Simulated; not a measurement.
## TiAu: the effect of functional

Crystal: TiAu.

```
CELL_PARAMETERS angstrom
2.94611 0.00000 0.00000
-1.47306 2.55141 0.00000
0.00000 0.00000 4.49247
ATOMIC_POSITIONS crystal
Au 0.33333 0.66667 0.50000
Ti 0.00000 0.00000 0.00000
```

Measurements of this composition are mostly on another form, of space group No. 51.

The cell isn't the ideal one: volume scaled by 0.96.

Alike in all runs:

* Program: an electronic-structure code
* Task: single point
* Potentials or basis: built-in PAW
* k mesh: 10 × 10 × 6
* Occupations: fermi-dirac, width 0.05 eV
* Spin: no spin polarisation

| functional | cutoff | pressure (GPa) |
| --- | --- | --- |
| LDA | 420 eV (not typed: the program's choice for these potentials) | -6.5 |
| PBEsol | 420 eV (not typed: the program's choice for these potentials) | ? |
| r2SCAN | 500 eV (not typed: the program's choice for these potentials) | 2.0 |

Q: What does the run with functional PBEsol give?

A: Pressure -2.1 GPa.

Caveats: the PAW data sets come from PBE, with cores solved anew for the run's functional, which leaves a small shift of forces and pressure.

Wall time of the runs with 2 atoms in the input: LDA single point, 4.1 s; PBEsol single point, 4.3 s; r2SCAN single point, 7 s. They ran on 2 threads of Intel Xeon at 2.5 GHz (Skylake/Cascade Lake). This isn't a like-for-like benchmark. The hosts were shared, and the program was a development build.
